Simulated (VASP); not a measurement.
# Li15O8 (a cell with a defect) in VASP: relaxation of the atoms with PBE

Aim: the relaxation of the atoms of Li15O8 (a cell with a defect) with PBE.

Everything below comes from runs of VASP 6.6.1. Logs are shortened: lines on timing, memory, paths and dates and some standing lists are left out, and cuts for length are marked.

### Step 1. The cell of the first run

The cell holds a defect, 23 atoms: a = 6.542 Å, b = 6.542 Å, c = 6.542 Å, α = 60.00°, β = 60.00°, γ = 60.00°.

### Step 2. Relaxation of the atoms, PBE (atoms taken out)

The input, INCAR:

```
ALGO = Normal ; EDIFF = 1E-7
EDIFFG = -0.02 ; ENCUT = 650
GGA = PE ; GGA_COMPAT = F
IBRION = 2 ; ISIF = 2
ISMEAR = 0 ; LASPH = T
LCHARG = F ; LREAL = F
LWAVE = F ; NELECT = 94.0
NELM = 120 ; NELMIN = 4
NSW = 70 ; PREC = Accurate
SIGMA = 0.05
```

The input, KPOINTS:

```
k-points
0
Gamma
  4 4 4
```

The input, POSCAR:

```
Li15O8
1.0
   -4.6257010038     -4.6257010038      0.0000000000
   -4.6257010038      0.0000000000     -4.6257010038
    0.0000000000     -4.6257010038     -4.6257010038
Li O
15 8
Direct
    0.8750000000      0.3750000000      0.3750000000
    0.3750000000      0.8750000000      0.3750000000
    0.8750000000      0.8750000000      0.3750000000
    0.3750000000      0.3750000000      0.8750000000
    0.8750000000      0.3750000000      0.8750000000
    0.3750000000      0.8750000000      0.8750000000
    0.8750000000      0.8750000000      0.8750000000
    0.1250000000      0.1250000000      0.1250000000
    0.6250000000      0.1250000000      0.1250000000
    0.1250000000      0.6250000000      0.1250000000
    0.6250000000      0.6250000000      0.1250000000
    0.1250000000      0.1250000000      0.6250000000
    0.6250000000      0.1250000000      0.6250000000
    0.1250000000      0.6250000000      0.6250000000
    0.6250000000      0.6250000000      0.6250000000
    0.5000000000      0.5000000000      0.0000000000
    1.0000000000      0.5000000000      0.0000000000
    0.5000000000      1.0000000000      0.0000000000
    1.0000000000      1.0000000000      0.0000000000
    0.5000000000      0.5000000000      0.5000000000
    1.0000000000      0.5000000000      0.5000000000
    0.5000000000      1.0000000000      0.5000000000
    1.0000000000      1.0000000000      0.5000000000
```

Potentials or basis: VASP PAW PBE potentials, release 64 (Li_sv, O).

Command:

```console
> cat potpaw_PBE.64/Li_sv/POTCAR potpaw_PBE.64/O/POTCAR > POTCAR
> mpirun -np 1 vasp_std > vasp.out
```

OUTCAR:

```text
EDIFF = 1E-7
   EDIFFG = -0.02
   ENCUT = 650
   GGA = PE
   IBRION = 2
   ISIF = 2
   ISMEAR = 0
   LASPH = T
   LREAL = F
   NELECT = 94.0
   NELM = 120
   NELMIN = 4
   NSW = 70
   PREC = Accurate

 ion  position               nearest neighbor table
   1  0.875  0.375  0.375-  17 2.00  20 2.00  21 2.00  23 2.00  13 2.31  15 2.31   8 2.31  10 2.31
                            11 2.31  12 2.31
   2  0.375  0.875  0.375-  18 2.00  20 2.00  22 2.00  23 2.00  14 2.31  15 2.31   8 2.31   9 2.31
                            11 2.31  12 2.31
   3  0.875  0.875  0.375-  19 2.00  21 2.00  22 2.00  23 2.00  14 2.31  15 2.31   8 2.31   9 2.31
                            10 2.31  13 2.31
   4  0.375  0.375  0.875-  16 2.00  17 2.00  18 2.00  20 2.00  14 2.31  15 2.31   8 2.31   9 2.31
                            10 2.31  13 2.31
   5  0.875  0.375  0.875-  16 2.00  17 2.00  19 2.00  21 2.00  14 2.31  15 2.31   8 2.31   9 2.31
                            11 2.31  12 2.31
   6  0.375  0.875  0.875-  16 2.00  18 2.00  19 2.00  22 2.00  13 2.31  15 2.31   8 2.31  10 2.31
                            11 2.31  12 2.31
   7  0.875  0.875  0.875-  17 2.00  18 2.00  19 2.00  23 2.00  13 2.31  14 2.31   9 2.31  10 2.31
                            11 2.31  12 2.31
   8  0.125  0.125  0.125-  17 2.00  18 2.00  19 2.00  23 2.00   5 2.31   6 2.31   1 2.31   2 2.31
                             3 2.31   4 2.31
   9  0.625  0.125  0.125-  16 2.00  18 2.00  19 2.00  22 2.00   7 2.31   2 2.31   3 2.31   4 2.31
                             5 2.31
  10  0.125  0.625  0.125-  16 2.00  17 2.00  19 2.00  21 2.00   7 2.31   1 2.31   3 2.31   4 2.31
                             6 2.31
  11  0.625  0.625  0.125-  16 2.00  17 2.00  18 2.00  20 2.00   7 2.31   1 2.31   2 2.31   5 2.31
                             6 2.31
  12  0.125  0.125  0.625-  19 2.00  21 2.00  22 2.00  23 2.00   7 2.31   1 2.31   2 2.31   5 2.31
                             6 2.31
  13  0.625  0.125  0.625-  18 2.00  20 2.00  22 2.00  23 2.00   7 2.31   1 2.31   3 2.31   4 2.31
                             6 2.31
  14  0.125  0.625  0.625-  17 2.00  20 2.00  21 2.00  23 2.00   7 2.31   2 2.31   3 2.31   4 2.31
                             5 2.31
  15  0.625  0.625  0.625-  16 2.00  20 2.00  21 2.00  22 2.00   5 2.31   6 2.31   1 2.31   2 2.31
                             3 2.31   4 2.31
  16  0.500  0.500  0.000-   4 2.00   5 2.00   6 2.00   9 2.00  10 2.00  11 2.00  15 2.00
  17  0.000  0.500  0.000-   1 2.00   4 2.00   5 2.00   7 2.00   8 2.00  10 2.00  11 2.00  14 2.00

  18  0.500  0.000  0.000-   2 2.00   4 2.00   6 2.00   7 2.00   8 2.00   9 2.00  11 2.00  13 2.00

  19  0.000  0.000  0.000-   3 2.00   5 2.00   6 2.00   7 2.00   8 2.00   9 2.00  10 2.00  12 2.00

  20  0.500  0.500  0.500-   1 2.00   2 2.00   4 2.00  11 2.00  13 2.00  14 2.00  15 2.00
  21  0.000  0.500  0.500-   1 2.00   3 2.00   5 2.00  10 2.00  12 2.00  14 2.00  15 2.00
  22  0.500  0.000  0.500-   2 2.00   3 2.00   6 2.00   9 2.00  12 2.00  13 2.00  15 2.00
  23  0.000  0.000  0.500-   1 2.00   2 2.00   3 2.00   7 2.00   8 2.00  12 2.00  13 2.00  14 2.00

  LATTYP: Found a face centered cubic cell.
 ALAT       =     9.2514020076

  Lattice vectors:

 A1 = (  -4.6257010038,  -4.6257010038,   0.0000000000)
 A2 = (  -4.6257010038,   0.0000000000,  -4.6257010038)
 A3 = (   0.0000000000,  -4.6257010038,  -4.6257010038)

Analysis of symmetry for initial positions (statically):
=====================================================================
 Subroutine PRICEL returns:
 Original cell was already a primitive cell.

 Routine SETGRP: Setting up the symmetry group for a
 face centered cubic supercell.

 Subroutine GETGRP returns: Found 24 space group operations
 (whereof  6 operations were pure point group operations)
 out of a pool of 48 trial point group operations.

The static configuration has the point symmetry C_3v.
 The point group associated with its full space group is T_d .

Analysis of symmetry for dynamics (positions and initial velocities):
=====================================================================
 Subroutine PRICEL returns:
 Original cell was already a primitive cell.

 Routine SETGRP: Setting up the symmetry group for a
 face centered cubic supercell.

 Subroutine GETGRP returns: Found 24 space group operations
 (whereof  6 operations were pure point group operations)
 out of a pool of 48 trial point group operations.

The dynamic configuration has the point symmetry C_3v.
 The point group associated with its full space group is T_d .

 Subroutine INISYM returns: Found 24 space group operations
 (whereof  6 operations are pure point group operations),
 and found     1 'primitive' translations

----------------------------------------------------------------------------------------

                                     Primitive cell

  volume of cell :     197.9533

  direct lattice vectors                    reciprocal lattice vectors
    -4.625701004 -4.625701004  0.000000000    -0.108091725 -0.108091725  0.108091725
    -4.625701004  0.000000000 -4.625701004    -0.108091725  0.108091725 -0.108091725
     0.000000000 -4.625701004 -4.625701004     0.108091725 -0.108091725 -0.108091725

  length of vectors
     6.541729095  6.541729095  6.541729095     0.187220359  0.187220359  0.187220359

  position of ions in fractional coordinates (direct lattice)
     0.875000000  0.375000000  0.375000000
     0.375000000  0.875000000  0.375000000
     0.875000000  0.875000000  0.375000000
     0.375000000  0.375000000  0.875000000
     0.875000000  0.375000000  0.875000000
     0.375000000  0.875000000  0.875000000
[... 15 lines left out ...]
     0.500000000  0.000000000  0.500000000
     0.000000000  0.000000000  0.500000000

  ion indices of the primitive-cell ions
   primitive index   ion index
                 1           1
                 2           2
                 3           3
                 4           4
                 5           5
                 6           6
[... 15 lines left out ...]
                22          22
                23          23

----------------------------------------------------------------------------------------

 KPOINTS: k-points

Automatic generation of k-mesh.
 Grid dimensions read from file:
 generate k-points for:    4    4    4

 Generating k-lattice:

  Cartesian coordinates                     Fractional coordinates (reciprocal lattice)
    -0.027022931 -0.027022931  0.027022931     0.250000000  0.000000000  0.000000000
    -0.027022931  0.027022931 -0.027022931     0.000000000  0.250000000  0.000000000
     0.027022931 -0.027022931 -0.027022931     0.000000000  0.000000000  0.250000000

  Length of vectors
     0.046805090  0.046805090  0.046805090

  Shift w.r.t. Gamma in fractional coordinates (k-lattice)
     0.000000000  0.000000000  0.000000000

 Subroutine IBZKPT returns following result:
 ===========================================

 Found      8 irreducible k-points:

 Following reciprocal coordinates:
            Coordinates               Weight
  0.000000  0.000000  0.000000      1.000000
  0.250000  0.000000  0.000000      8.000000
  0.500000  0.000000  0.000000      4.000000
  0.250000  0.250000  0.000000      6.000000
  0.500000  0.250000  0.000000     24.000000
 -0.250000  0.250000  0.000000     12.000000
  0.500000  0.500000  0.000000      3.000000
 -0.250000  0.500000  0.250000      6.000000
   k-points           NKPTS =      8   k-points in BZ     NKDIM =      8   number of bands    NBANDS=     59
   number of dos      NEDOS =    301   number of ions     NIONS =     23
   total plane-waves  NPLWV = 157464
   dimension x,y,z NGX =    54 NGY =   54 NGZ =   54
   dimension x,y,z NGXF=   108 NGYF=  108 NGZF=  108
   ions per type =              15   8
   NGX,Y,Z   is equivalent  to a cutoff of  13.72, 13.72, 13.72 a.u.
   NGXF,Y,Z  is equivalent  to a cutoff of  27.45, 27.45, 27.45 a.u.
 SYSTEM =  unknown system
   PREC   = accura    normal or accurate (medium, high low for compatibility)
   ISTART =      0    job   : 0-new  1-cont  2-samecut
   ICHARG =      2    charge: 1-file 2-atom 10-const
   ISPIN  =      1    spin polarized calculation?
   LNONCOLLINEAR =      F non collinear calculations
   LSORBIT =      F    spin-orbit coupling
   LASPH  =      T    aspherical Exc in radial PAW
   ENCUT  =  650.0 eV  47.77 Ry    6.91 a.u.  13.60 13.60 13.60*2*pi/ulx,y,z
   NELM   =    120;   NELMIN=  4; NELMDL= -5     # of ELM steps
   EDIFF  = 0.1E-06   stopping-criterion for ELM
   LREAL  =      F    real-space projection
   EDIFFG = -.2E-01   stopping-criterion for IOM
   NSW    =     70    number of steps for IOM
   IBRION =      2    ionic relax: 0-MD 1-quasi-New 2-CG
   NFREE  =      1    steps in history (QN), initial steepest desc. (CG)
   ISIF   =      2    stress and relaxation
   ISYM   =      2    0-nonsym 1-usesym 2-fastsym
   POTIM  = 0.5000    time-step for ionic-motion
   TEBEG  =    0.0;   TEEND  =   0.0 temperature during run
   PSTRESS=    0.0 pullay stress
   NELECT =      94.0000    total number of electrons
   NUPDOWN=      -1.0000    fix difference up-down
   EMIN   =  10.00;   EMAX   =-10.00  energy-range for DOS
   EFERMI =   0.00;   METHOD = LEGACY
   ISMEAR =     0;   SIGMA  =   0.05  broadening in eV -4-tet -1-fermi 0-gaus
   EFERMI_NEDOS =   21; number of points for ismear=-14 and -15
   IALGO  =     38    algorithm
   IMIX   =      4    mixing-type and parameters
     AMIX     =   0.40;   BMIX     =  1.00
     AMIX_MAG =   1.60;   BMIX_MAG =  1.00
  volume/ion in A,a.u.               =       8.61        58.08
  Fermi-wavevector in a.u.,A,eV,Ry     =   1.277213  2.413582 22.194807  1.631272
  Thomas-Fermi vector in A             =   2.409825
   LORBIT       =      0    0 simple, 1 ext, 2 COOP (PROOUT), +10 PAW based schemes
   GGA     = PE    functional components
   LHFCALC =     F    Hartree Fock is set to
   AEXX    =    0.0000 exact exchange contribution
   IVDW    =     0    specifies the selected vdW correction
   LEPSILON=     F    determine dielectric tensor
   LRPA    =     F    only Hartree local field effects (RPA)
 conjugate gradient relaxation of ions
 non-spin polarized calculation
 Gauss-broadening in eV      SIGMA  =   0.05
  energy-cutoff  :      650.00
  volume of cell :      197.95
 maximum number of plane-waves:      7462
   NGX = 27   NGY = 27   NGZ = 27

--------------------------------------- Ionic step        1  -------------------------------------------

 number of electron      93.9999904 magnetization

 Free energy of the ion-electron system (eV)
  ---------------------------------------------------
  ext. energy  EPLUGINS =         0.00000000
  ---------------------------------------------------
  free energy    TOTEN  =      -107.55381771 eV

  energy without entropy =     -107.55381771  energy(sigma->0) =     -107.55381771

------------------------ aborting loop because EDIFF is reached ----------------------------------------

  FORCE on cell =-STRESS in cart. coord.  units (eV):
  Direction    XX          YY          ZZ          XY          YZ          ZX
  --------------------------------------------------------------------------------------
  -------------------------------------------------------------------------------------
  Total        3.7963085      3.7963085      3.7963085      0.0000000      0.0000000      0.0000000
  in kB       30.7262394     30.7262394     30.7262394      0.0000000      0.0000000      0.0000000
  external PRESSURE =      30.7262394 kB  Pullay stress =       0.0000000 kB
[... 384 lines left out ...]
  energy  without entropy=     -108.4091116008  energy(sigma->0) =     -108.40911160

--------------------------------------- Ionic step        8  -------------------------------------------

 number of electron      94.0000020 magnetization

 Free energy of the ion-electron system (eV)
  ---------------------------------------------------
  ext. energy  EPLUGINS =         0.00000000
  ---------------------------------------------------
  free energy    TOTEN  =      -108.41029364 eV

  energy without entropy =     -108.41029364  energy(sigma->0) =     -108.41029364

 E-fermi :   1.3760     XC(G=0):  -9.6457

 val. band max:        1.0965794158   @ k =   0.0000   0.0000   0.0000
 cond. band min:       6.1431389336   @ k =   0.0000   0.0000   0.0000
 fundamental gap:      5.0465595178
 Fermi energy:         1.3759967684

 k-point     1 :       0.0000    0.0000    0.0000
  band No.  band energies     occupation
      1     -42.0329      2.00000
      2     -41.9548      2.00000
      3     -41.9548      2.00000
      4     -41.9355      2.00000
      5     -41.9355      2.00000
      6     -41.9355      2.00000
[... 535 lines left out ...]
  FREE ENERGIE OF THE ION-ELECTRON SYSTEM (eV)
  ---------------------------------------------------
  free  energy   TOTEN  =      -108.4102936426 eV

  energy  without entropy=     -108.4102936426  energy(sigma->0) =     -108.41029364

 reached required accuracy - stopping structural energy minimisation
```

Run time: 21 min. Hardware: 1 thread of Intel Xeon Platinum 8488C (Sapphire Rapids), shared host; peak memory 0.46 GiB.

What came out:

```yaml
Free_energy: -108.4103 eV
Energy_gained_by_relaxing: 37.2 meV/atom
Ionic_steps: 8
Largest_force_after_relaxing: 0.005 eV/Å
```

Forces in eV/Å, atoms in the order of the input:
```
Li   0.000  0.000  0.005
Li   0.000  0.005  0.000
Li  -0.005  0.000  0.000
Li   0.005  0.000  0.000
Li   0.000 -0.005  0.000
Li   0.000  0.000 -0.005
Li   0.000  0.000  0.000
Li   0.000  0.000  0.000
Li   0.000  0.000  0.005
Li   0.000  0.005  0.000
Li  -0.005  0.000  0.000
Li   0.005  0.000  0.000
Li   0.000 -0.005  0.000
Li   0.000  0.000 -0.005
Li   0.000  0.000  0.000
O    0.001 -0.001 -0.001
O   -0.001  0.001 -0.001
O   -0.001 -0.001  0.001
O    0.001  0.001  0.001
O    0.001  0.001  0.001
O   -0.001 -0.001  0.001
O   -0.001  0.001 -0.001
O    0.001 -0.001 -0.001
```

The path:
| step | energy change (eV) | largest force (eV/Å) | pressure (GPa) |
| --- | --- | --- | --- |
| 1 | 0.0000 | 1.1614 | 3.07 |
| 2 | -0.4820 | 0.7410 | 3.25 |
| 3 | -0.7103 | 0.5210 | 3.73 |
| 4 | -0.8045 | 0.2535 | 3.65 |
| 5 | -0.8387 | 0.1696 | 3.67 |
| 6 | -0.8508 | 0.0985 | 3.67 |
| 7 | -0.8553 | 0.0730 | 3.67 |
| 8 | -0.8565 | 0.0047 | 3.68 |

Final structure:
```xyz
23
Lattice="-4.6257 -4.6257 0.0000 -4.6257 0.0000 -4.6257 0.0000 -4.6257 -4.6257" Properties=species:S:1:pos:R:3 pbc="T T T"
Li   -5.7821   -5.7821   -3.4961
Li   -5.7821   -3.4961   -5.7821
Li   -8.0682   -5.7821   -5.7821
Li   -3.4961   -5.7821   -5.7821
Li   -5.7821   -8.0682   -5.7821
Li   -5.7821   -5.7821   -8.0682
Li   -8.0950   -8.0950   -8.0950
Li   -1.1564   -1.1564   -1.1564
Li   -3.4693   -3.4693   -1.3602
Li   -3.4693   -1.3602   -3.4693
Li   -5.5783   -3.4693   -3.4693
Li   -1.3602   -3.4693   -3.4693
Li   -3.4693   -5.5783   -3.4693
Li   -3.4693   -3.4693   -5.5783
Li   -5.7821   -5.7821   -5.7821
O    -4.6746   -6.8897   -6.8897
O    -2.2965   -0.0163   -2.2965
O    -2.2965   -2.2965   -0.0163
O    -0.0163   -0.0163   -0.0163
O    -4.6746   -4.6746   -4.6746
O    -6.8897   -6.8897   -4.6746
O    -6.8897   -4.6746   -6.8897
O    -0.0163   -2.2965   -2.2965
```

Levels at points of the mesh, in eV from the Fermi level:
| k point | band 45 | band 46 | band 47 | band 48 | band 49 | band 50 |
| --- | --- | --- | --- | --- | --- | --- |
| (0.00, 0.00, 0.00) | -0.28 | -0.28 | -0.28 | 4.77 | 4.78 | 4.78 |
| (0.50, 0.00, 0.00) | -0.52 | -0.44 | -0.44 | 6.10 | 6.24 | 6.39 |
| (0.50, 0.50, 0.00) | -0.69 | -0.61 | -0.61 | 5.68 | 5.80 | 6.85 |

Caveat: the cell carries a net charge on a neutralising background, which shifts energy and pressure; the cell differs from its parent crystal (atoms taken out); the cell is charged against a uniform background, so pressure and absolute levels hang on convention.
